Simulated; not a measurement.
ethylene glycol on a (110) slab of AlAs (F-43m (No. 216)), 4 planes, outer planes AlAs (top) and AlAs (bottom), 1 a cell of 90.7 Å², relaxed and still whole (its atoms last):

```yaml
crystal:
  lattice:
    - [8.01039, 0.00000, 0.00000]
    - [0.00000, 11.32840, 0.00000]
    - [0.00000, 0.00000, 27.39449]
  atoms:
    - { symbol: Al, position: [0.25000, 0.75000, 0.29203] }
    - { symbol: Al, position: [0.25000, 0.25000, 0.29203] }
    - { symbol: Al, position: [0.75000, 0.75000, 0.29203] }
    - { symbol: Al, position: [0.75000, 0.25000, 0.29203] }
    - { symbol: As, position: [0.50000, 0.12500, 0.29203] }
    - { symbol: As, position: [0.50000, 0.62500, 0.29203] }
    - { symbol: As, position: [0.00000, 0.12500, 0.29203] }
    - { symbol: As, position: [0.00000, 0.62500, 0.29203] }
    - { symbol: Al, position: [0.50000, 0.50000, 0.36513] }
    - { symbol: Al, position: [0.50000, 0.00000, 0.36513] }
    - { symbol: Al, position: [0.00000, 0.50000, 0.36513] }
    - { symbol: Al, position: [0.00000, 0.00000, 0.36513] }
    - { symbol: As, position: [0.75000, 0.87500, 0.36513] }
    - { symbol: As, position: [0.75000, 0.37500, 0.36513] }
    - { symbol: As, position: [0.25000, 0.87500, 0.36513] }
    - { symbol: As, position: [0.25000, 0.37500, 0.36513] }
    - { symbol: Al, position: [0.74763, 0.24929, 0.44009] }
    - { symbol: Al, position: [0.75071, 0.75051, 0.44158] }
    - { symbol: Al, position: [0.25119, 0.25026, 0.44114] }
    - { symbol: Al, position: [0.25099, 0.75514, 0.44332] }
    - { symbol: As, position: [0.00143, 0.62638, 0.43935] }
    - { symbol: As, position: [0.00003, 0.12704, 0.43892] }
    - { symbol: As, position: [0.49868, 0.62794, 0.43859] }
    - { symbol: As, position: [0.49956, 0.12546, 0.43718] }
    - { symbol: Al, position: [0.00415, 0.96386, 0.49574] }
    - { symbol: Al, position: [0.99806, 0.46143, 0.49503] }
    - { symbol: Al, position: [0.50589, 0.98781, 0.50514] }
    - { symbol: Al, position: [0.49288, 0.46397, 0.49414] }
    - { symbol: As, position: [0.24692, 0.35652, 0.52018] }
    - { symbol: As, position: [0.25705, 0.86537, 0.52074] }
    - { symbol: As, position: [0.74302, 0.35818, 0.51866] }
    - { symbol: As, position: [0.75115, 0.86095, 0.51778] }
    - { symbol: O, position: [0.72876, 0.98272, 0.63217] }
    - { symbol: C, position: [0.55227, 0.99165, 0.63115] }
    - { symbol: C, position: [0.49138, 0.10484, 0.60749] }
    - { symbol: O, position: [0.53146, 0.10654, 0.55535] }
    - { symbol: H, position: [0.76317, 0.93943, 0.60287] }
    - { symbol: H, position: [0.49468, 0.91489, 0.61280] }
    - { symbol: H, position: [0.50692, 0.99169, 0.66912] }
    - { symbol: H, position: [0.35519, 0.11386, 0.61075] }
    - { symbol: H, position: [0.55268, 0.18208, 0.62366] }
    - { symbol: H, position: [0.59938, 0.17698, 0.54651] }
```

Method: DFT PBE+D3(BJ), scalar-relativistic, plane waves, PAW. Plane waves to 420 eV, a k mesh through Γ of 2×2×1 on the computed 42-atom cell and Gaussian smearing (0.05 eV); no spin polarisation. The cell repeats along c with a dipole correction in the vacuum.

It binds with 1.42 eV a molecule against the clean slab and the free molecule (no zero-point or thermal terms); its shortest contact is O–Al 1.94 Å. Take first-order desorption with no barrier to adsorption, no reaction on the face and an assumed prefactor of 10^13 s⁻¹.

Q: How long does a molecule stay at 400 K?

A: τ = ν⁻¹·exp(E/k_BT) with k_BT = 0.0345 eV: E/k_BT = 41.2, so τ ≈ 8×10^4 s. It outlasts a purge of seconds.

Q: Where does its peak lie in a desorption experiment heated at 2 K/s?

A: The peak obeys E/(k_B·T_p²) = (ν/β)·exp(−E/k_BT_p). Solving gives T_p ≈ 515 K (E/k_BT_p = 32.0). An error of 0.1 eV in E moves it by about 36 K, and larger molecules have larger prefactors, which lowers it.

Q: Is this physisorption or chemisorption?

A: The tightest contact, O–Al 1.93 Å, is 1.03 times the sum of covalent radii, and deformation and lateral interaction add up to +0.38 eV. This is chemisorption.

The clean reference is an ideal cut relaxed in this small cell. Real faces with dangling bonds reconstruct or are passivated, and a lower clean face would weaken the binding, shorten τ and lower T_p.

The molecule may also break up before it leaves, which wasn't tried.

Wall times, where recorded: PBE+D3(BJ) cell relaxation (2 atoms), 1.8 s; PBE+D3(BJ) single point (3 runs, 10 to 42 atoms), 4.1 to 24 s each; PBE+D3(BJ) relaxation (4 runs, 10 to 42 atoms), 35 s to 33 min each. They ran on 4 threads of various Arm Neoverse and Intel Xeon processors. Launch command of the longest: `dft run input.yaml --threads 4 --pin off --max-ram 10240MiB --backend cpu --events-out ev --progress --plain --runs-dir out`. This isn't a like-for-like benchmark. The hosts were shared, so the times are rough. The program was a development build.
